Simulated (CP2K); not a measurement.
## Cu2Se: single point with PBEsol+U

Cu2Se:

```
CELL_PARAMETERS angstrom
4.10265 0.00000 0.00000
2.05132 3.55300 0.00000
2.05132 1.18433 3.34980
ATOMIC_POSITIONS crystal
Se 0.00000 0.00000 0.00000
Cu 0.25000 0.25000 0.25000
Cu 0.75000 0.75000 0.75000
```

The cell comes from a database or a generator and needn't be the stable form of this composition.

| Property | Result |
| --- | --- |
| Program | CP2K 2026.2 |
| Task | single point |
| Functional | PBEsol |
| Potentials or basis | GTH_POTENTIALS Se GTH-PBE-q6, Cu GTH-PBE-q11; DZVP-MOLOPT-SR-GTH basis |
| Density cutoff | 6123 eV |
| k mesh | 6 × 6 × 6 |
| Occupations | fermi-dirac, width 0.05 eV |
| Spin | no spin polarisation |
| Hubbard terms | Cu d U = 8.0 eV |

* Band gap on the k mesh: 0.77 eV, direct
* Mulliken charges: Se +0.27; Cu -0.14 e
* Hirshfeld charges: Se -0.08; Cu +0.04 e

Levels at points of the mesh, in eV from the valence-band top:
| k point | band 12 | band 13 | band 14 | band 15 | band 16 | band 17 |
| --- | --- | --- | --- | --- | --- | --- |
| (0.00, 0.00, 0.00) | -0.02 | -0.01 | 0.00 | 0.77 | 5.15 | 5.15 |
| (0.00, 0.00, 0.50) | -5.29 | -0.84 | -0.83 | 1.94 | 6.12 | 6.12 |
| (0.00, 0.50, 0.50) | -3.91 | -2.47 | -2.46 | 2.76 | 3.02 | 9.63 |

Run time: 110 s on 1 thread of Intel(R) Xeon(R) Platinum 8259CL CPU @ 2.50GHz (Skylake/Cascade Lake) (shared host), peak memory 0.39 GiB.

Caveat: Mulliken charges move with the basis; the U term came out negative, which shows unphysical Mulliken occupations; this program's U acts on Mulliken populations of all basis functions of the shell, so it isn't the U of plane-wave codes; energies scatter by some meV and the pressure isn't listed; the basis of atomic orbitals isn't converged, which shifts pressures, moduli and gaps; the run breaks the cell's symmetry a little.
